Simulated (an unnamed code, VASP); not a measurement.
## MoSe2: VASP beside the unnamed code

INCAR

```
SYSTEM = MoSe2
  PREC = Accurate
  ENCUT = 600
  EDIFF = 1E-6
  ISMEAR = -1
  SIGMA = 0.05
  LREAL = .False.
  LASPH = .True.
  NELM = 60
  ALGO = Normal
  ISIF = 3
  LWAVE = .False.
  LCHARG = .False.
  GGA = RE
  IVDW = 12
  IBRION = 2
  NSW = 60
  EDIFFG = -0.005
```

The input KPOINTS:

```
regular mesh
0
Gamma
  9 9 2
  0 0 0
```

The input POSCAR:

```
MoSe2
1.0
    3.2880000000      0.0000000000      0.0000000000
   -1.6440000000      2.8474915276      0.0000000000
    0.0000000000      0.0000000000     12.9000000000
Mo Se
2 4
Direct
    0.6666666667      0.3333333333      0.7500000000
    0.3333333333      0.6666666667      0.2500000000
    0.6666666667      0.3333333333      0.3750000000
    0.3333333333      0.6666666667      0.8750000000
    0.6666666667      0.3333333333      0.1250000000
    0.3333333333      0.6666666667      0.6250000000
```

The input input.yaml:

```yaml
crystal:
  lattice:
    - [3.288, 0.0, 0.0]
    - [-1.644, 2.8474915276, 0.0]
    - [0.0, 0.0, 12.9]
  atoms:
    - { symbol: Mo, position: [0.6666666667, 0.3333333333, 0.75] }
    - { symbol: Mo, position: [0.3333333333, 0.6666666667, 0.25] }
    - { symbol: Se, position: [0.6666666667, 0.3333333333, 0.375] }
    - { symbol: Se, position: [0.3333333333, 0.6666666667, 0.875] }
    - { symbol: Se, position: [0.6666666667, 0.3333333333, 0.125] }
    - { symbol: Se, position: [0.3333333333, 0.6666666667, 0.625] }
hamiltonian:
  xc: revpbe
  pseudopotentials: { kind: paw }
  dispersion: d3bj
kpoints:
  mp_grid: { grid: [9, 9, 2] }
scf:
  occupations: { method: fermi_dirac, width: 0.05 }
output:
  forces: true
  stress: true
relax:
  f_tol: 0.01
  max_steps: 40
  cell: { stress_tol: 0.05 }
```

Alike in both runs: task relaxation of cell and atoms; functional revPBE; dispersion D3(BJ); k mesh 9 × 9 × 2; occupations fermi-dirac, width 0.05 eV; no spin polarisation.

|  | VASP | unnamed code |
| --- | --- | --- |
| version | VASP 6.6.1 | unnamed code |
| potentials or method | VASP PAW PBE potentials, release 64 (Mo_sv, Se) | unnamed-code PAW |
| plane-wave cutoff (eV) | 600 | 420 |
| valence electrons in the cell | 52 | 92 |

```tsv
	VASP	unnamed code	unnamed code less VASP
relaxed volume (Å³/atom)	18.96	18.94	-0.019
relaxed cell length with the largest relative difference (Å)	12.409	12.404	-0.0052
energy change over the relaxation (meV/atom)	-37	-36	+1.2
```

The two sets of potentials don't hold the same shells in valence.

Caveats: the PAW data sets were made with another functional, which shifts forces and pressure a little (VASP); the plane-wave basis is chosen anew once the cell has moved, so the energies of steps on either side of that aren't comparable (unnamed code); the PAW data sets come from PBE, with cores solved anew for the run's functional, which leaves a small shift of forces and pressure (unnamed code). A k mesh can miss the band edges.

Cost of the runs:

|  | VASP | unnamed code |
| --- | --- | --- |
| wall time | not given | 36 s |
| run on | 1 core | 2 threads |
| processor | AMD EPYC 9R45 (Zen 5) | Intel Xeon at 2.5 GHz (Skylake/Cascade Lake) |
| launch command | `mpirun -np 1 vasp_std > vasp.out` | `dft run input.yaml --threads 2 --pin off --max-ram 5632MiB --backend cpu --events-out ev --progress --plain --runs-dir out` |

Each run was timed once on a host shared with other jobs, which can slow it. The unnamed code's time covers its whole relaxation, of 5 steps. The unnamed code was a development build.
